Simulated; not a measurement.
A run of the program is set up as follows.

File input.yaml:

```yaml
crystal:
  lattice:
    - [1.946, 1.1235236238, 6.5446666667]
    - [-1.946, 1.1235236238, 6.5446666667]
    - [0.0, -2.2470472477, 6.5446666667]
  atoms:
    - { symbol: I, position: [0.75, 0.75, 0.75] }
    - { symbol: I, position: [0.25, 0.25, 0.25] }
    - { symbol: Ni, position: [0.0, 0.0, 0.0], spin: 1.0 }
kpoints:
  mp_grid: { grid: [8, 8, 8] }
scf:
  occupations: { method: fermi_dirac, width: 0.05 }
hamiltonian:
  xc: pbesol
  pseudopotentials: { kind: all_electron, lapw: { basis_error: 0.002 } }
  hubbard:
    sites: [{ species: Ni, l: d, u_eff: 8 }]
    double_counting: fll
    projectors: ortho-atomic
magnetization:
  spin_polarized: true
output:
  forces: true
  stress: true
  eigenvalues: true
  dos: { projected: false, de: 0.1, e_range: [-20, 10] }
  hubbard: {}
```

Potentials or basis: all-electron LAPW, scalar-relativistic.

The run is started by

```sh
$ dft run input.yaml --threads 4 --pin off --max-ram 12288MiB --backend cpu --events-out ev --progress --plain --runs-dir out
```

What does it give for the site moments?

I +0.14; Ni +1.62 μB.

What does it give for the absolute moment?

2.03 μB per cell.

Predict the band gap on the k mesh.

1.35 eV, indirect (least direct gap 1.69 eV).

States per cell in windows of 0.5 eV (zero at the valence-band top; states under -8 eV left out):
```csv
from (eV),up,down
-8.0,0.51,0.00
-7.5,3.00,0.00
-7.0,0.00,0.01
-6.5,0.00,2.99
-6.0,0.00,0.00
-5.5,0.00,0.00
-5.0,0.38,0.05
-4.5,0.68,0.88
-4.0,0.49,0.58
-3.5,0.27,0.26
-3.0,0.57,0.61
-2.5,0.69,0.80
-2.0,0.67,1.31
-1.5,0.77,1.05
-1.0,1.00,0.37
-0.5,0.48,0.09
0.0,0.00,0.00
0.5,0.00,0.00
1.0,0.00,0.19
1.5,0.00,1.81
2.0,0.03,0.00
2.5,0.13,0.07
3.0,0.30,0.19
3.5,0.32,0.35
4.0,0.18,0.28
4.5,0.12,0.14
5.0,0.52,0.40
5.5,0.57,0.62
6.0,0.80,0.63
6.5,0.75,0.79
7.0,0.86,0.82
7.5,0.45,0.63
```

Caveat: the magnetic state may not be the lowest; spin-orbit coupling is left out, which moves the levels of the heavy elements. A k mesh can miss the band edges.

Time and hardware: the run behind this (3 atoms in its input) took 1.7 min (wall time) on 4 threads of Arm Neoverse V1, with a peak memory of 1.8 GiB. The host was shared, and the program was a development build.
